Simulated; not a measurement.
Clean, relaxed (100) surface of TaN, space group Fm-3m (No. 225), its top face closed with NH2 (H on the anions), its bottom face bare (top face towards +c; held atoms: 1, 2, 3, 4, 5, 6, 7, 8, 9, 10, 11, 12, 13, 14, 15, 16):

```
CELL_PARAMETERS angstrom
6.20149 0.00000 0.00000
0.00000 6.20149 0.00000
0.00000 0.00000 23.30754
ATOMIC_POSITIONS crystal
Ta 0.50000 0.50000 0.34324
Ta 0.50000 0.00000 0.34324
Ta 0.00000 0.50000 0.34324
Ta 0.00000 0.00000 0.34324
N 0.25000 0.25000 0.34324
N 0.25000 0.75000 0.34324
N 0.75000 0.25000 0.34324
N 0.75000 0.75000 0.34324
Ta 0.75000 0.75000 0.43731
Ta 0.75000 0.25000 0.43731
Ta 0.25000 0.75000 0.43731
Ta 0.25000 0.25000 0.43731
N 0.50000 0.50000 0.43731
N 0.50000 0.00000 0.43731
N 0.00000 0.50000 0.43731
N 0.00000 0.00000 0.43731
Ta 0.00000 0.00000 0.53601
Ta 0.00000 0.50000 0.53601
Ta 0.50000 0.00000 0.53601
Ta 0.50000 0.50000 0.53601
N 0.75000 0.75000 0.55428
N 0.75000 0.25000 0.55428
N 0.25000 0.75000 0.55428
N 0.25000 0.25000 0.55428
N 0.00000 0.00000 0.62493
N 0.00000 0.50000 0.62493
N 0.50000 0.00000 0.62493
N 0.50000 0.50000 0.62493
H 0.90515 0.09476 0.65018
H 0.90515 0.59476 0.65018
H 0.40515 0.09476 0.65018
H 0.40515 0.59476 0.65018
H 0.09485 0.90524 0.65018
H 0.09485 0.40524 0.65018
H 0.59485 0.90524 0.65018
H 0.59485 0.40524 0.65018
H 0.75000 0.75000 0.59838
H 0.75000 0.25000 0.59838
H 0.25000 0.75000 0.59838
H 0.25000 0.25000 0.59838
```

Method: DFT PBE+D3(BJ), scalar-relativistic, plane waves, PAW. Plane waves to 420 eV, a k mesh through Γ of 3×3×1 on the computed 43-atom cell and Gaussian smearing (0.10 eV); no spin polarisation. The cell repeats along c with a dipole correction in the vacuum.

H2O is put on the top face, one molecule per 38.5 Å², and relaxed from 2 starts; the cell is lengthened along c to keep the vacuum. E_ads is per molecule, from the clean relaxed slab and the free relaxed molecule; negative means bound; no zero-point or thermal terms, forces under 0.04 eV/Å, and the free molecule is spin-polarised where open-shell. Heights count from the highest slab atom. Δp counts per cell along +c.

```csv
start,E_ads (eV),molecule,lowest atom's height (Å),shortest contact,Δφ top (eV),Δp (e·Å)
"heteroatom down, lowest atom O over a bridge H-H site",-0.51,whole,2.72,O–H 2.85 Å,-1.48,+0.316
"upright, lowest atom H over a bridge H-H site",-1.21,whole,0.59,H–N 1.67 Å,+0.60,-0.163
```

Each end is the local minimum that its start leads to.

The reference crystal is the rock-salt form of TaN, which isn't its usual structure.

Wall times, where recorded: PBE+D3(BJ) cell relaxation (2 atoms), 6.8 s on 4 threads; PBE+D3(BJ) single point (3 runs, 3 to 43 atoms), 3.2 to 30 s each on 4 threads; PBE+D3(BJ) relaxation (3 runs, 40 to 43 atoms), 2.3 to 19 min each on 4 to 8 threads. They ran on Arm Neoverse V1 or Intel Xeon Platinum 8488C (Sapphire Rapids). Launch command of the longest: `dft run input.yaml --threads 4 --pin off --max-ram 10240MiB --backend cpu --events-out ev --progress --plain --runs-dir out`. Each time covers all that its run computed. The hosts were shared, and the program was a development build.
